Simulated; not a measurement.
# YCo5 (P6/mmm): equation of state

One table from this session's results is given with a row withheld; the runs are named, their logs left out.

Computed with an electronic-structure code (DFT PBE, scalar-relativistic, plane waves, PAW, unless a step's input says otherwise).

Spin polarisation is switched off on purpose; where the compound carries moments, volume, stiffness and gap are then not the real material's.

**The structure to begin with**

It takes space group P6/mmm (No. 191, hexagonal). Conventional cell: a = 4.862 Å, b = 4.862 Å, c = 3.869 Å, α = 90.00°, β = 90.00°, γ = 120.00°. Y (site symmetry 6/mmm) is surrounded by 18 Co at 2.81 to 3.11 Å. Around Co (site symmetry -6m2) lie 6 Co at 2.39 Å. Co (site symmetry mmm) is surrounded by 8 Co at 2.39 to 2.43 Å.

Coordinates:

```
CELL_PARAMETERS angstrom
4.86169 0.00000 0.00000
-2.43084 4.21034 0.00000
0.00000 0.00000 3.86917
ATOMIC_POSITIONS crystal
Y 0.00000 0.00000 0.00000
Co 0.33333 0.66667 0.00000
Co 0.66667 0.33333 0.00000
Co 0.50000 0.00000 0.50000
Co 0.50000 0.50000 0.50000
Co 0.00000 0.50000 0.50000
```

An earlier run at PBE left this cell at 13.200 Å³/atom and -0.02 GPa (10×10×10 mesh).

Volume factors to run: 0.980, 1.020, 0.960, 1.040.

Set-up of the first run:

File input.yaml:

```yaml
crystal:
  lattice:
    - [4.8290567731, 0.0, 0.0]
    - [-2.4145283866, 4.1820858418, 0.0]
    - [0.0, 0.0, 3.8431996882]
  atoms:
    - { symbol: "Y", position: [0.0, 0.0, 0.0] }
    - { symbol: Co, position: [0.3333333333, 0.6666666667, 0.0] }
    - { symbol: Co, position: [0.6666666667, 0.3333333333, 0.0] }
    - { symbol: Co, position: [0.5, 0.0, 0.5] }
    - { symbol: Co, position: [0.5, 0.5, 0.5] }
    - { symbol: Co, position: [0.0, 0.5, 0.5] }
basis:
  ecutwfc: 420
  ecutrho_ratio: 4
kpoints:
  mp_grid: { grid: [10, 10, 10] }
hamiltonian:
  xc: pbe
scf:
  occupations: { method: gaussian, width: 0.05 }
output:
  forces: true
  stress: true
  eigenvalues: true
relax:
  f_tol: 0.01
  max_steps: 40
  cell: { stress_tol: 0.1, fix: [volume] }
```

On the command line:

```console
> dft run input.yaml --threads 1 --pin off --max-ram 2560MiB --backend cpu --events-out ev --progress --plain --runs-dir out
```

Steps of the session up to this table: Scaling the volume by 0.980; Scaling the volume by 1.020; Volume × 0.960; Scaling the volume by 1.040.

One table of the session follows, with a row left open; its other results are not shown here.

It belongs to the step «Energy and pressure against volume». 

| volume (Å³/atom) | energy (meV/atom) | pressure (GPa) |
| --- | --- | --- |
| 12.672 | 12.12 | 7.74 |
| 12.936 | ? | ? |
| 13.200 | 0.00 | -0.02 |
| 13.464 | 2.86 | -3.31 |
| 13.728 | 10.85 | -6.26 |

Estimate the missing values for volume (Å³/atom) = 12.936.

Worked estimate for «energy (meV/atom)». A straight line through the neighbours (12.672, 12.12) and (13.200, 0.00) gives 12.12 + (0.00 − 12.12) × (12.936 − 12.672) / (13.200 − 12.672) = 6.06; a parabola fitted to 3 rows on both sides gives 3.09.

As computed: energy (meV/atom): 2.86; pressure (GPa): 3.65. In «energy (meV/atom)» the line misses by +3.20 and the parabola by +0.23.

Cost: 5 of the runs behind this (inputs of 6 atoms) took 52 s to 1.7 min of wall time each (median 56 s), on one thread of Intel Xeon 6975P-C (Granite Rapids). The hosts were shared with other jobs. The program was a development build.
